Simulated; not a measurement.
Input and command of a plane-wave DFT calculation:

```yaml
crystal:
  lattice:
    - [-1.7945322559, 1.7945322559, 3.6957178477]
    - [1.7945322559, -1.7945322559, 3.6957178477]
    - [1.7945322559, 1.7945322559, -3.6957178477]
  atoms:
    - { symbol: Ta, position: [0.0, 0.0, 0.0] }
    - { symbol: Ni, position: [0.75, 0.25, 0.5] }
    - { symbol: Ni, position: [0.25, 0.75, 0.5] }
    - { symbol: Ni, position: [0.5, 0.5, 0.0] }
basis:
  ecutwfc: 420
kpoints:
  mp_grid: { grid: [16, 16, 16] }
  band_path:
    path:
      - [[0.0, 0.0, 0.0], [0.0, 0.0, 0.5], [0.25, 0.25, 0.25], [0.0, 0.5, 0.0], [0.0, 0.0, 0.0], [0.5, 0.5, -0.5], [0.30894472, 0.69105528, -0.30894472]]
      - [[-0.30894472, 0.30894472, 0.30894472], [0.0, 0.0, 0.0]]
      - [[0.0, 0.0, 0.5], [-0.11788945, 0.11788945, 0.5]]
      - [[0.5, 0.5, -0.11788945], [0.5, 0.5, -0.5]]
    npoints: 14
hamiltonian:
  xc: pbesol
scf:
  occupations: { method: gaussian, width: 0.1 }
  n_extra_bands: 10
output:
  forces: true
  stress: true
  eigenvalues: true
  populations: true
  dos: { projected: true, de: 0.02, nscf_kmesh: { grid: [24, 24, 24] } }
  bader: true
  write_density: true
  write_potential: true
  elf: true
  volumetric_format: npy
```

```bash
dft run input.yaml --threads 1 --pin off --max-ram 2560MiB --backend cpu --events-out ev --progress --plain --runs-dir out
```

Processor: AMD EPYC 9R45 96-Core Processor (Zen 5), 1 thread, on a host shared with other jobs.

Problem. Estimate time, memory and problem size.

Solution. About 65 s on 1 thread of AMD EPYC 9R45 96-Core Processor (Zen 5), with other jobs on the host, peak memory 1.4 GiB. It solves 44 bands at 349 k points (the mesh reduced by symmetry) with about 933 plane waves, in 7 SCF iterations.
